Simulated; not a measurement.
As2O3 (Fd-3m) from a database of computed structures at its r2SCAN+rVV10 geometry, run at 3 levels of theory. Non-magnetic throughout; all numbers are computed.

The PBE+SOC input:
```yaml
crystal:
  lattice:
    - [0.0, 5.4609898878, 5.4609898878]
    - [5.4609898878, 0.0, 5.4609898878]
    - [5.4609898878, 5.4609898878, 0.0]
  atoms:
    - { symbol: As, position: [0.8549502845, 0.8549502845, 0.8549502845] }
    - { symbol: As, position: [0.8148508535, 0.3950497155, 0.3950497155] }
    - { symbol: As, position: [0.3950497155, 0.3950497155, 0.8148508535] }
    - { symbol: As, position: [0.3950497155, 0.8148508535, 0.3950497155] }
    - { symbol: As, position: [0.8549502845, 0.8549502845, 0.4351491465] }
    - { symbol: As, position: [0.8549502845, 0.4351491465, 0.8549502845] }
    - { symbol: As, position: [0.4351491465, 0.8549502845, 0.8549502845] }
    - { symbol: As, position: [0.3950497155, 0.3950497155, 0.3950497155] }
    - { symbol: O, position: [0.9268303867, 0.5731696133, 0.9268303867] }
    - { symbol: O, position: [0.6768303867, 0.3231696133, 0.6768303867] }
    - { symbol: O, position: [0.9268303867, 0.9268303867, 0.5731696133] }
    - { symbol: O, position: [0.5731696133, 0.9268303867, 0.9268303867] }
    - { symbol: O, position: [0.9268303867, 0.5731696133, 0.5731696133] }
    - { symbol: O, position: [0.5731696133, 0.5731696133, 0.9268303867] }
    - { symbol: O, position: [0.3231696133, 0.3231696133, 0.6768303867] }
    - { symbol: O, position: [0.6768303867, 0.6768303867, 0.3231696133] }
    - { symbol: O, position: [0.5731696133, 0.9268303867, 0.5731696133] }
    - { symbol: O, position: [0.3231696133, 0.6768303867, 0.6768303867] }
    - { symbol: O, position: [0.6768303867, 0.3231696133, 0.3231696133] }
    - { symbol: O, position: [0.3231696133, 0.6768303867, 0.3231696133] }
kpoints:
  mp_grid: { grid: [4, 4, 4] }
  band_path:
    path:
      - [0.0, 0.0, 0.0]
      - [0.5, 0.0, 0.5]
      - [0.625, 0.25, 0.625]
      - [0.375, 0.375, 0.75]
      - [0.5, 0.5, 0.5]
      - [0.5, 0.25, 0.75]
      - [0.0, 0.5, 0.5]
      - [0.0, 0.166667, 0.166667]
      - [0.0, 0.25, 0.25]
    npoints: 1
hamiltonian:
  xc: pbe
scf:
  occupations: { method: fixed }
  n_extra_bands: 18
magnetization:
  noncollinear: true
  spin_orbit: true
output:
  forces: true
  stress: true
  eigenvalues: true
```

Main results, then, where recorded, the levels near the gap in eV from the Fermi energy (columns number the bands from 0), one row a point of the path (Γ, X, U, K, L, W, X, Γ–X (0.33), Γ–X (0.50)):
```
Crystal: 20 atoms, lattice volume = 325.720 Å³
Symmetry: 48 space group operations + 48 with time reversal
Magnetic group: BNS 227.129 (UNI 1631)
```
```
Basis set: ecut = 420 eV, 6375 PW (Γ)
k-points: 8 of 64
SCF 1 converged in 9 iterations: F = -45652.949413 eV  dr2 = 9.66e-8
Free energy (F): -45652.949413 eV
Fermi energy:    4.519849 eV
--- Forces (eV/Å), atoms counted from 1 ---
  atom   1  As      0.35842      0.35842      0.35842
  atom   2  As    -0.35842      0.35842      0.35842
  atom   3  As      0.35842      0.35842    -0.35842
  atom   4  As      0.35842    -0.35842      0.35842
  atom   5  As    -0.35842    -0.35842      0.35842
  atom   6  As    -0.35842      0.35842    -0.35842
  atom   7  As      0.35842    -0.35842    -0.35842
  atom   8  As    -0.35842    -0.35842    -0.35842
  atom   9  O       0.00000      0.53260      0.00000
  atom  10  O       0.00000      0.53260      0.00000
  atom  11  O       0.00000      0.00000      0.53260
  atom  12  O       0.53260      0.00000      0.00000
  atom  13  O     -0.53260      0.00000      0.00000
  atom  14  O       0.00000      0.00000    -0.53260
  atom  15  O       0.00000      0.00000    -0.53260
  atom  16  O       0.00000      0.00000      0.53260
  atom  17  O       0.00000    -0.53260      0.00000
  atom  18  O       0.53260      0.00000      0.00000
  atom  19  O     -0.53260      0.00000      0.00000
  atom  20  O       0.00000    -0.53260      0.00000
--- Stress (GPa, compression-positive) ---
        5.741616       0.000000       0.000000
        0.000000       5.741616       0.000000
        0.000000       0.000000       5.741616
  P = ⅓ Tr σ = 5.7416 GPa (57.416 kbar)
```

The PBE+SOC gap is indirect, 4.16 eV (X to Γ–X (0.33 of the way from Γ)), below the direct gap of 4.20 eV at Γ–X (0.50 of the way from Γ).

**Question.** In the first input these blocks are replaced (the band path and keys that only write files left aside):
```yaml
hamiltonian:
  xc: r2scan
scf:
  occupations: { method: fixed }
  n_extra_bands: 9
```
(magnetization left out)
What comes out?

**Answer.**
```
Basis set: ecut = 500 eV, 8363 PW (Γ)
k-points: 8 of 64
SCF 1 converged in 8 iterations: F = -45733.608356 eV  dr2 = 1.97e-8
Free energy (F): -45733.608356 eV
Fermi energy:    4.147511 eV
--- Forces (eV/Å), atoms counted from 1 ---
  atom   1  As    -0.02362    -0.02362    -0.02362
  atom   2  As      0.02362    -0.02362    -0.02362
  atom   3  As    -0.02362    -0.02362      0.02362
  atom   4  As    -0.02362      0.02362    -0.02362
  atom   5  As      0.02362      0.02362    -0.02362
  atom   6  As      0.02362    -0.02362      0.02362
  atom   7  As    -0.02362      0.02362      0.02362
  atom   8  As      0.02362      0.02362      0.02362
  atom   9  O       0.00000    -0.01420      0.00000
  atom  10  O       0.00000    -0.01420      0.00000
  atom  11  O       0.00000      0.00000    -0.01420
  atom  12  O     -0.01420      0.00000      0.00000
  atom  13  O       0.01420      0.00000      0.00000
  atom  14  O       0.00000      0.00000      0.01420
  atom  15  O       0.00000      0.00000      0.01420
  atom  16  O       0.00000      0.00000    -0.01420
  atom  17  O       0.00000      0.01420      0.00000
  atom  18  O     -0.01420      0.00000      0.00000
  atom  19  O       0.01420      0.00000      0.00000
  atom  20  O       0.00000      0.01420      0.00000
--- Stress (GPa, compression-positive) ---
        0.825834       0.000000       0.000000
        0.000000       0.825834       0.000000
        0.000000       0.000000       0.825834
  P = ⅓ Tr σ = 0.8258 GPa (8.258 kbar)
```
```tsv
band_91	band_92	band_93	band_94	band_95	band_96	band_97	band_98
-0.246	-0.246	-0.147	-0.147	-0.147	4.611	4.611	4.771
-0.368	-0.343	-0.343	0.000	0.000	4.922	4.922	5.526
-0.328	-0.278	-0.179	-0.104	-0.008	4.947	5.086	5.209
-0.328	-0.278	-0.179	-0.104	-0.008	4.947	5.086	5.209
-0.242	-0.196	-0.196	-0.059	-0.059	4.813	4.813	5.043
-0.453	-0.163	-0.163	-0.088	-0.088	5.075	5.075	5.287
-0.368	-0.343	-0.343	0.000	0.000	4.922	4.922	5.526
-0.293	-0.278	-0.216	-0.079	-0.079	4.565	4.747	4.964
-0.315	-0.308	-0.277	-0.043	-0.043	4.582	4.904	5.131
```
The r2SCAN gap is indirect, 4.56 eV (X to Γ–X (0.33 of the way from Γ)), below the direct gap of 4.62 eV at Γ–X (0.50 of the way from Γ). With the atoms held, the mean pressure is +0.83 GPa (compression positive).

**Question.** In the first input these blocks are replaced (the band path and keys that only write files left aside):
```yaml
kpoints:
  mp_grid: { grid: [2, 2, 2] }
hamiltonian:
  xc: pbe0
scf:
  occupations: { method: fixed }
  n_extra_bands: 9
```
(magnetization left out)
What comes out?

**Answer.**
```
Basis set: ecut = 420 eV, 6375 PW (Γ)
k-points: 3 of 8
SCF 1 stopped early in 3 iterations: F = -45651.947191 eV  dr2 = 1.15e-3
Exchange kernel: α = 0.2500, full range, Wigner–Seitz truncation, v(0) = 6564.4982 eV·Å³, q-mesh 2×2×2
SCF 2 stopped early in 7 iterations: F = -45658.843491 eV  dr2 = 2.32e-5
hybrid outer 1: dexx = +1.321e-1 eV, tail = 1.00e-3 eV
SCF 3 converged in 6 iterations: F = -45658.844329 eV  dr2 = 4.52e-9
hybrid outer 2: dexx = +2.565e-5 eV, tail = 4.95e-7 eV, Δε = 2.38e-3 eV, ΔF = 1.34e-2 eV/Å
SCF 4 converged in 2 iterations: F = -45658.844331 eV  dr2 = 2.26e-9
hybrid outer 3: dexx = +7.024e-9 eV, tail = 6.14e-9 eV, Δε = 6.01e-5 eV, ΔF = 9.96e-5 eV/Å
Free energy (F): -45658.844331 eV
Fermi energy:    3.299331 eV
--- Forces (eV/Å), atoms counted from 1 ---
  atom   1  As    -0.15518    -0.15518    -0.15518
  atom   2  As      0.15518    -0.15518    -0.15518
  atom   3  As    -0.15518    -0.15518      0.15518
  atom   4  As    -0.15518      0.15518    -0.15518
  atom   5  As      0.15518      0.15518    -0.15518
  atom   6  As      0.15518    -0.15518      0.15518
  atom   7  As    -0.15518      0.15518      0.15518
  atom   8  As      0.15518      0.15518      0.15518
  atom   9  O       0.00000    -0.20740      0.00000
  atom  10  O       0.00000    -0.20740      0.00000
  atom  11  O       0.00000      0.00000    -0.20740
  atom  12  O     -0.20740      0.00000      0.00000
  atom  13  O       0.20740      0.00000      0.00000
  atom  14  O       0.00000      0.00000      0.20740
  atom  15  O       0.00000      0.00000      0.20740
  atom  16  O       0.00000      0.00000    -0.20740
  atom  17  O       0.00000      0.20740      0.00000
  atom  18  O     -0.20740      0.00000      0.00000
  atom  19  O       0.20740      0.00000      0.00000
  atom  20  O       0.00000      0.20740      0.00000
--- Stress (GPa, compression-positive) ---
        0.157308       0.000000       0.000000
        0.000000       0.157308       0.000000
        0.000000       0.000000       0.157308
  P = ⅓ Tr σ = 0.1573 GPa (1.573 kbar)
```
```tsv
band_91	band_92	band_93	band_94	band_95	band_96	band_97	band_98
-0.224	-0.224	-0.198	-0.198	-0.198	6.199	6.199	6.333
-0.437	-0.381	-0.381	0.000	0.000	6.543	6.543	7.193
-0.380	-0.321	-0.194	-0.117	-0.007	6.569	6.714	6.844
-0.380	-0.321	-0.194	-0.117	-0.007	6.569	6.714	6.844
-0.291	-0.239	-0.239	-0.053	-0.053	6.420	6.420	6.600
-0.546	-0.178	-0.178	-0.097	-0.097	6.707	6.707	6.927
-0.437	-0.381	-0.381	0.000	0.000	6.543	6.543	7.193
-0.311	-0.275	-0.274	-0.097	-0.097	6.150	6.344	6.532
-0.344	-0.344	-0.323	-0.054	-0.054	6.172	6.512	6.699
```
PBE0 gives an indirect gap of 6.15 eV, from X to Γ–X (0.33 of the way from Γ); the least direct gap is 6.23 eV at Γ–X (0.50 of the way from Γ). The mean stress, +0.2 GPa, is small, and the program warns that its thresholds are loose for a hybrid's stress.

Small level splittings and stresses of the hybrids carry the error of their coarser meshes.

Totals of different functionals, or with and without spin-orbit coupling, can't be compared.

Only the levels marked +SOC include spin-orbit coupling.

The meshes of the hybrids are coarse, so their gaps aren't converged to the digits shown.

Cost: 6 timed runs behind this (inputs of 20 atoms) took 3.3 to 45 s of wall time each (median 8.1 s), on one NVIDIA H100 GPU, with 2 threads of AMD EPYC 7R13 (Zen 3). Among them: PBE band structure, 3.3 s; r2SCAN single point, 3.9 s; r2SCAN+rVV10 relaxation, 14 s; PBE0 single point, 45 s. Each time covers all that its run computed. The hosts were shared, so the times are rough. The program was a development build.
